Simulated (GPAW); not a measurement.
# Rh (P6_3/mmc) in GPAW: further runs

Aim: see how the results for Rh move with the level of theory and the settings. Levels: PBEsol+D3(BJ), PBEsol+D3(BJ)+ATM, PBEsol+D4. Tasks: relaxation of cell and atoms.

All numbers are computed with GPAW 26.7.0; they aren't measurements. Logs are shortened: lines on timing, memory, paths and dates and some standing lists are left out, and cuts for length are marked. The log counts tension as positive stress, the text compression.

**1. The crystal as given**

Symmetry: P6_3/mmc, No. 194, hexagonal system. The conventional cell has a = 2.731 Å, b = 2.731 Å, c = 4.428 Å, α = 90.00°, β = 90.00°, γ = 120.00°. Around Rh (site symmetry -6m2) lie 12 Rh at 2.72 to 2.73 Å.

This isn't the form of Rh at room conditions, which is fcc.

**2. Relaxation of cell and atoms, PBEsol+D3(BJ)**

Contents of run.py:

```python
from ase import Atoms
from ase.calculators.mixing import SumCalculator
from ase.filters import FrechetCellFilter
from ase.io import write
from ase.optimize import BFGS
from dftd3.ase import DFTD3
from gpaw import GPAW, PW, setup_paths

setup_paths.insert(0, '.')

atoms = Atoms(['Rh', 'Rh'],
              cell=[[2.7309790422, 0.0, 0.0],
                    [-1.3654895211, 2.3650972278, 0.0],
                    [0.0, 0.0, 4.428489]],
              scaled_positions=[[0.3333333333, 0.6666666667, 0.25],
                                [0.6666666667, 0.3333333333, 0.75]],
              pbc=True)

calc = GPAW(mode=PW(600),
            xc='PBEsol',
            kpts={'size': (8, 8, 5), 'gamma': True},
            occupations={'name': 'fermi-dirac', 'width': 0.05},
            nbands=28,
            convergence={'density': 1e-05, 'forces': 0.0001},
            maxiter=150,
            txt='gpaw.txt')
atoms.calc = SumCalculator([calc, DFTD3(method='pbesol', damping='d3bj')])
opt = BFGS(FrechetCellFilter(atoms), trajectory='relax.traj', logfile='-')
done = opt.run(fmax=0.02, steps=60)
calc.write('gs.gpw')
write('result.traj', atoms)
print('Converged:', done)
print('Cell:', atoms.cell.cellpar().round(4))
print('Volume:', round(atoms.get_volume(), 4))
print(atoms.get_scaled_positions().round(5))
```

Potentials or basis: PAW data sets generated in the run's folder for this functional, pw.

The run is started by

```sh
> gpaw-setup -f PBEsol Rh
> OMP_NUM_THREADS=1 python run.py
```

gpaw.txt:

```text
__  _  _
 | _ |_)|_||  |
 |__||  | ||/\| - 26.7.0

Input parameters:
  mode=PW(ecut=600.0),
  convergence={'density': 1e-05, 'forces': 0.0001},
  kpts=MonkhorstPack(size=(8, 8, 5), gamma=True),
  maxiter=150,
  nbands=28,
  occupations=Occupations(name='fermi-dirac', width=0.05),
  xc=XC(name='PBEsol')

Diagonalizing LCAO Hamiltonian
Converting LCAO to pw mode

          Rh

        Rh

Atoms  # Å, Bohr magnetons
|   | symbol |         x |        y |        z |    initial magnetic moments |
|---|--------|-----------|----------|----------|-----------------------------|
| 0 |     Rh | -0.000000 | 1.576731 | 1.107122 | ( 0.0000,  0.0000,  0.0000) |
| 1 |     Rh |  1.365490 | 0.788366 | 3.321367 | ( 0.0000,  0.0000,  0.0000) |

Unit cell  # Å
| periodic |         x |        y |        z |  lengths |     angles |
|----------|-----------|----------|----------|----------|------------|
|      yes |  2.730979 | 0.000000 | 0.000000 | 2.730979 |  90.000000 |
|      yes | -1.365490 | 2.365097 | 0.000000 | 2.730979 |  90.000000 |
|      yes |  0.000000 | 0.000000 | 4.428489 | 4.428489 | 120.000000 |

Number of symmetries: 12
Symmetry operations  # r_c * U_cc + t_c -> r_c
|    | kind |            matrix            |
|----|------|------------------------------|
|  0 |  σ   |  1, 1, 0,  0,-1, 0,  0, 0, 1 |
|  1 |  S6  |  1, 1, 0, -1, 0, 0,  0, 0,-1 |
|  2 |  E   |  1, 0, 0,  0, 1, 0,  0, 0, 1 |
|  3 |  C2  |  1, 0, 0, -1,-1, 0,  0, 0,-1 |
|  4 |  C2  |  0, 1, 0,  1, 0, 0,  0, 0,-1 |
|  5 |  C3  |  0, 1, 0, -1,-1, 0,  0, 0, 1 |
|  6 |  S6  |  0,-1, 0,  1, 1, 0,  0, 0,-1 |
|  7 |  σ   |  0,-1, 0, -1, 0, 0,  0, 0, 1 |
|  8 |  σ   | -1, 0, 0,  1, 1, 0,  0, 0, 1 |
|  9 |  i   | -1, 0, 0,  0,-1, 0,  0, 0,-1 |
| 10 |  C3  | -1,-1, 0,  1, 0, 0,  0, 0, 1 |
| 11 |  C2  | -1,-1, 0,  0, 1, 0,  0, 0,-1 |
[... 148 lines left out ...]
|          7 |         5.171 |     2.000 |
|          8 |         8.117 |     2.000 |
|          9 |         8.214 |     2.000 |
|         10 |         8.214 |     2.000 |
|         11 |         8.702 |     2.000 |
|         12 |         8.702 |     2.000 |
[... 8 lines left out ...]
|         21 |        29.966 |     0.000 |
|         22 |        34.165 |     0.000 |
|        ... |               |           |
|         27 |        36.486 |     0.000 |

No gap
No difference between direct/indirect transitions

Stress tensor  # eV/Ang^3
|         x |         y |        z |
|-----------|-----------|----------|
|  0.064546 | -0.000000 | 0.000000 |
| -0.000000 |  0.064546 | 0.000000 |
|  0.000000 |  0.000000 | 0.080261 |

Forces  # eV/Ang
|        x |        y |        z |
|----------|----------|----------|
| -0.00000 | -0.00000 |  0.00001 |  # Rh   0
|  0.00000 |  0.00000 | -0.00001 |  # Rh   1

Interpolating wave functions to new cell

          Rh

        Rh

Atoms  # Å, Bohr magnetons
|   | symbol |         x |        y |        z |    initial magnetic moments |
|---|--------|-----------|----------|----------|-----------------------------|
| 0 |     Rh | -0.000000 | 1.559788 | 1.093469 | ( 0.0000,  0.0000,  0.0000) |
| 1 |     Rh |  1.350816 | 0.779894 | 3.280406 | ( 0.0000,  0.0000,  0.0000) |

Unit cell  # Å
| periodic |         x |        y |        z |  lengths |     angles |
|----------|-----------|----------|----------|----------|------------|
|      yes |  2.701631 | 0.000000 | 0.000000 | 2.701631 |  90.000000 |
|      yes | -1.350816 | 2.339681 | 0.000000 | 2.701631 |  90.000000 |
|      yes |  0.000000 | 0.000000 | 4.373875 | 4.373875 | 120.000000 |

Number of symmetries: 12
Symmetry operations  # r_c * U_cc + t_c -> r_c
|    | kind |            matrix            |
|----|------|------------------------------|
|  0 |  σ   |  1, 1, 0,  0,-1, 0,  0, 0, 1 |
|  1 |  S6  |  1, 1, 0, -1, 0, 0,  0, 0,-1 |
|  2 |  E   |  1, 0, 0,  0, 1, 0,  0, 0, 1 |
|  3 |  C2  |  1, 0, 0, -1,-1, 0,  0, 0,-1 |
|  4 |  C2  |  0, 1, 0,  1, 0, 0,  0, 0,-1 |
|  5 |  C3  |  0, 1, 0, -1,-1, 0,  0, 0, 1 |
|  6 |  S6  |  0,-1, 0,  1, 1, 0,  0, 0,-1 |
|  7 |  σ   |  0,-1, 0, -1, 0, 0,  0, 0, 1 |
|  8 |  σ   | -1, 0, 0,  1, 1, 0,  0, 0, 1 |
|  9 |  i   | -1, 0, 0,  0,-1, 0,  0, 0,-1 |
| 10 |  C3  | -1,-1, 0,  1, 0, 0,  0, 0, 1 |
| 11 |  C2  | -1,-1, 0,  0, 1, 0,  0, 0,-1 |
[... 102 lines left out ...]
convergence criteria:
- Maximum integral of absolute [dens]ity change: 1e-05 electrons / valence electron
- Maximum change in the atomic [forces] across last 2 cycles: 0.0001 eV/Ang OR
Maximum error relative to the maximum force is below inf
- Maximum [total energy] change in last 3 cyles: 0.0005 eV / valence electron
- Maximum integral of absolute [eigenst]ate change: 4e-08 eV^2 / valence electron
maximum number of iterations: 150

SCF iterations
|iter     | |      energy | eigst |  dens |force |
|---------|-|-------------|-------|-------|------|
|iter:   1| |  -16.274167 | -1.24 |       |      |
|iter:   2| |  -16.255873 | -4.26 | -1.68 |      |
|iter:   3| |  -16.198444 | -3.07 | -1.74 |      |
|iter:   4| |  -16.200041 | -4.31 | -2.61 |      |
|iter:   5| |  -16.201106c| -4.20 | -2.88 |      |
|iter:   6| |  -16.201110c| -6.73 | -3.90 |      |
|iter:   7| |  -16.201112c| -7.25 | -4.17 |      |
|iter:   8| |  -16.201112c| -8.02c| -5.68c|      |
|iter:   9| |  -16.201112c| -9.06c| -6.16c|-3.74 |
|iter:  10| |  -16.201112c| -9.37c| -6.59c|-4.05c|

Converged in 10 steps
Energy contributions relative to reference atoms: (reference = -260139.322892)

Energy contributions:
  Kinetic:         -11.303969
  Coulomb:           5.989512
  Zero:             -0.147516
  External:          0.000000
  Xc:              -10.723349
  Entropy:          -0.031581
  Spinorbit:         0.000000
  ----------------------------
  Free energy:     -16.216902
  Extrapolated:    -16.201112

dipole moment: (0.000000, 0.000001, 0.000001)  # |e|*Ang
[... 7 lines left out ...]
|          7 |         5.504 |     2.000 |
|          8 |         8.584 |     2.000 |
|          9 |         8.671 |     2.000 |
|         10 |         8.671 |     2.000 |
|         11 |         9.191 |     2.000 |
|         12 |         9.191 |     2.000 |
[... 8 lines left out ...]
|         21 |        30.698 |     0.000 |
|         22 |        35.292 |     0.000 |
|        ... |               |           |
|         27 |        37.627 |     0.000 |

No gap
No difference between direct/indirect transitions

Stress tensor  # eV/Ang^3
|         x |         y |        z |
|-----------|-----------|----------|
|  0.012647 | -0.000000 | 0.000000 |
| -0.000000 |  0.012647 | 0.000000 |
|  0.000000 |  0.000000 | 0.025951 |

Forces  # eV/Ang
|        x |        y |        z |
|----------|----------|----------|
|  0.00000 |  0.00000 |  0.00002 |  # Rh   0
| -0.00000 | -0.00000 | -0.00002 |  # Rh   1

Interpolating wave functions to new cell

          Rh

        Rh

Atoms  # Å, Bohr magnetons
|   | symbol |         x |        y |        z |    initial magnetic moments |
|---|--------|-----------|----------|----------|-----------------------------|
| 0 |     Rh | -0.000000 | 1.541131 | 1.077355 | ( 0.0000,  0.0000,  0.0000) |
| 1 |     Rh |  1.334658 | 0.770565 | 3.232062 | ( 0.0000,  0.0000,  0.0000) |
[... 189 lines left out ...]
No gap
No difference between direct/indirect transitions

Stress tensor  # eV/Ang^3
|         x |         y |         z |
|-----------|-----------|-----------|
| -0.058400 |  0.000000 |  0.000000 |
|  0.000000 | -0.058400 | -0.000000 |
|  0.000000 | -0.000000 | -0.051282 |

Forces  # eV/Ang
|       x |        y |        z |
|---------|----------|----------|
| 0.00000 |  0.00000 |  0.00002 |  # Rh   0
| 0.00000 | -0.00000 | -0.00002 |  # Rh   1

Interpolating wave functions to new cell

          Rh

        Rh

Atoms  # Å, Bohr magnetons
|   | symbol |         x |        y |        z |    initial magnetic moments |
|---|--------|-----------|----------|----------|-----------------------------|
| 0 |     Rh | -0.000000 | 1.543612 | 1.078625 | ( 0.0000,  0.0000,  0.0000) |
| 1 |     Rh |  1.336807 | 0.771806 | 3.235873 | ( 0.0000,  0.0000,  0.0000) |

Unit cell  # Å
| periodic |         x |         y |         z |  lengths |     angles |
|----------|-----------|-----------|-----------|----------|------------|
|      yes |  2.673614 |  0.000000 | -0.000000 | 2.673614 |  90.000000 |
|      yes | -1.336807 |  2.315418 |  0.000000 | 2.673614 |  90.000000 |
|      yes | -0.000000 | -0.000000 |  4.314498 | 4.314498 | 120.000000 |
[... 612 lines left out ...]
Stress tensor  # eV/Ang^3
|         x |         y |         z |
|-----------|-----------|-----------|
| -0.047175 |  0.000000 |  0.000000 |
|  0.000000 | -0.047175 | -0.000000 |
|  0.000000 | -0.000000 | -0.047118 |

Forces  # eV/Ang
|        x |        y |        z |
|----------|----------|----------|
| -0.00000 | -0.00000 | -0.00000 |  # Rh   0
|  0.00000 |  0.00000 |  0.00000 |  # Rh   1

# Writing to gs.gpw (mode='')
```

It took 59 s on 1 thread of Intel Xeon Platinum 8488C (Sapphire Rapids), shared host; peak memory 0.24 GiB.

What came out:

- Free energy: -17.4560 eV
- Relaxed volume: 13.35 Å³/atom
- Relaxed cell: a = 2.676 Å, b = 2.676 Å, c = 4.306 Å, α = 90.00°, β = 90.00°, γ = 120.00°
- Space group after relaxing (to 0.05 Å): P6_3/mmc (No. 194)
- Energy gained by relaxing: 58.1 meV/atom
- Ionic steps: 6
- Pressure after relaxing: 0.0 GPa
- Band gap on the k mesh: none (metal or under the smearing width)
- Dispersion energy per atom: -0.626 eV

Step by step:
| step | energy change (eV) | largest force (eV/Å) | pressure (GPa) | volume (Å³) |
| --- | --- | --- | --- | --- |
| 1 | 0.0000 | 0.0000 | -17.78 | 28.60 |
| 2 | -0.0847 | 0.0000 | -9.80 | 27.65 |
| 3 | -0.1156 | 0.0000 | 1.35 | 26.59 |
| 4 | -0.1160 | 0.0000 | -0.02 | 26.71 |
| 5 | -0.1161 | 0.0000 | -0.05 | 26.71 |
| 6 | -0.1162 | 0.0000 | -0.01 | 26.71 |

Final structure:
```yaml
crystal:
  lattice:
    - [2.67633, 0.00000, 0.00000]
    - [-1.33816, 2.31777, 0.00000]
    - [0.00000, 0.00000, 4.30576]
  atoms:
    - { symbol: Rh, position: [0.33333, 0.66667, 0.25000] }
    - { symbol: Rh, position: [0.66667, 0.33333, 0.75000] }
```

Caveat: the real-space grid changes only in steps as the cell moves; pairwise dispersion overbinds metals, which lowers pressure and volume.

**3. Relaxation of cell and atoms, PBEsol+D3(BJ)+ATM**

Edit run.py of step 2 so:

```diff
@@ -26,3 +26,3 @@
             txt='gpaw.txt')
-atoms.calc = SumCalculator([calc, DFTD3(method='pbesol', damping='d3bj')])
+atoms.calc = SumCalculator([calc, DFTD3(damping='d3bj', params_tweaks=dict(method='pbesol', atm=True))])
 opt = BFGS(FrechetCellFilter(atoms), trajectory='relax.traj', logfile='-')
```

Potentials or basis: PAW data sets generated in the run's folder for this functional, pw.

The run is started by

```sh
> gpaw-setup -f PBEsol Rh
> OMP_NUM_THREADS=1 python run.py
```

Wall time 62 s (1 thread of Intel Xeon Platinum 8488C (Sapphire Rapids), shared host); peak memory 0.26 GiB.

It converged, with:

- Free energy: -17.2905 eV
- Relaxed volume: 13.44 Å³/atom
- Relaxed cell: a = 2.682 Å, b = 2.682 Å, c = 4.315 Å, α = 90.00°, β = 90.00°, γ = 120.00°
- Space group after relaxing (to 0.05 Å): P6_3/mmc (No. 194)
- Energy gained by relaxing: 47.8 meV/atom
- Ionic steps: 6
- Pressure after relaxing: 0.0 GPa
- Band gap on the k mesh: none (metal or under the smearing width)
- Dispersion energy per atom: -0.539 eV

Step by step:
```csv
step,energy change (eV),largest force (eV/Å),pressure (GPa),volume (Å³)
1,0.0000,0.0000,-16.15,28.60
2,-0.0698,0.0000,-8.81,27.73
3,-0.0951,0.0000,1.10,26.78
4,-0.0955,0.0000,0.00,26.88
5,-0.0955,0.0000,-0.07,26.89
6,-0.0957,0.0000,-0.05,26.88
```

Final structure:
```
CELL_PARAMETERS angstrom
2.68234 0.00000 0.00000
-1.34117 2.32298 0.00000
0.00000 0.00000 4.31470
ATOMIC_POSITIONS crystal
Rh 0.33333 0.66667 0.25000
Rh 0.66667 0.33333 0.75000
```

Levels at points of the mesh, in eV from the Fermi level:
| k point | band 12 | band 13 | band 14 | band 15 | band 16 | band 17 | band 18 | band 19 |
| --- | --- | --- | --- | --- | --- | --- | --- | --- |
| (0.00, 0.00, 0.00) | -2.58 | -2.58 | -2.01 | -2.01 | 0.16 | 0.16 | 0.70 | 8.91 |
| (0.50, 0.50, 0.00) | -2.29 | -2.25 | 0.45 | 0.70 | 0.78 | 3.08 | 5.23 | 10.56 |

Caveat: the real-space grid changes only in steps as the cell moves; pairwise dispersion overbinds metals, which lowers pressure and volume.

**4. Relaxation of cell and atoms, PBEsol+D4**

Edit run.py of step 3 so:

```diff
@@ -5,3 +5,3 @@
 from ase.optimize import BFGS
-from dftd3.ase import DFTD3
+from dftd4.ase import DFTD4
 from gpaw import GPAW, PW, setup_paths
@@ -26,3 +26,3 @@
             txt='gpaw.txt')
-atoms.calc = SumCalculator([calc, DFTD3(damping='d3bj', params_tweaks=dict(method='pbesol', atm=True))])
+atoms.calc = SumCalculator([calc, DFTD4(method='pbesol')])
 opt = BFGS(FrechetCellFilter(atoms), trajectory='relax.traj', logfile='-')
```

The run is started by

```sh
> gpaw-setup -f PBEsol Rh
> OMP_NUM_THREADS=1 python run.py
```

Run time: 63 s. Hardware: 1 thread of Intel Xeon Platinum 8488C (Sapphire Rapids), shared host; peak memory 0.26 GiB.

The run converged. Its results:

- Free energy: -17.2163 eV
- Relaxed volume: 13.45 Å³/atom
- Relaxed cell: a = 2.683 Å, b = 2.683 Å, c = 4.316 Å, α = 90.00°, β = 90.00°, γ = 120.00°
- Space group after relaxing (to 0.05 Å): P6_3/mmc (No. 194)
- Energy gained by relaxing: 46.6 meV/atom
- Ionic steps: 6
- Pressure after relaxing: -0.1 GPa
- Band gap on the k mesh: none (metal or under the smearing width)
- Dispersion energy per atom: -0.502 eV

The path:
```tsv
step	energy change (eV)	largest force (eV/Å)	pressure (GPa)	volume (Å³)
1	0.0000	0.0000	-15.93	28.60
2	-0.0679	0.0000	-8.69	27.75
3	-0.0927	0.0000	1.07	26.81
4	-0.0930	0.0000	0.01	26.90
5	-0.0931	0.0000	-0.07	26.91
6	-0.0932	0.0000	-0.05	26.91
```

Final structure:
```
CELL_PARAMETERS angstrom
2.68303 0.00000 0.00000
-1.34152 2.32357 0.00000
0.00000 0.00000 4.31585
ATOMIC_POSITIONS crystal
Rh 0.33333 0.66667 0.25000
Rh 0.66667 0.33333 0.75000
```

Levels at points of the mesh, in eV from the Fermi level:
```
           k point  band 11  band 12  band 13  band 14  band 15  band 16  band 17  band 18  band 19  band 20
(0.00, 0.00, 0.00)    -3.14    -2.58    -2.58    -2.00    -2.00     0.16     0.16     0.70     8.90    16.04
(0.50, 0.50, 0.00)    -2.76    -2.29    -2.25     0.45     0.70     0.78     3.08     5.23    10.55    11.14
```

Caveat: the real-space grid changes only in steps as the cell moves; pairwise dispersion overbinds metals, which lowers pressure and volume.

**5. The runs side by side**

```csv
level,gap on the mesh (eV),pressure (GPa),relaxed volume (Å³/atom)
PBEsol+D3(BJ),none,0.0,13.35
PBEsol+D3(BJ)+ATM,none,0.0,13.44
PBEsol+D4,none,-0.1,13.45
```

Alike in all rows: task relaxation of cell and atoms; potentials or basis PAW data sets generated in the run's folder for this functional, pw; no spin polarisation; cell relaxed; k mesh 8 × 8 × 5; cutoff (eV) 600; smearing fermi-dirac 0.05 eV.

Caveats: the real-space grid changes only in steps as the cell moves; pairwise dispersion overbinds metals, which lowers pressure and volume.

Absolute energies hang on the potentials; compare differences alone.
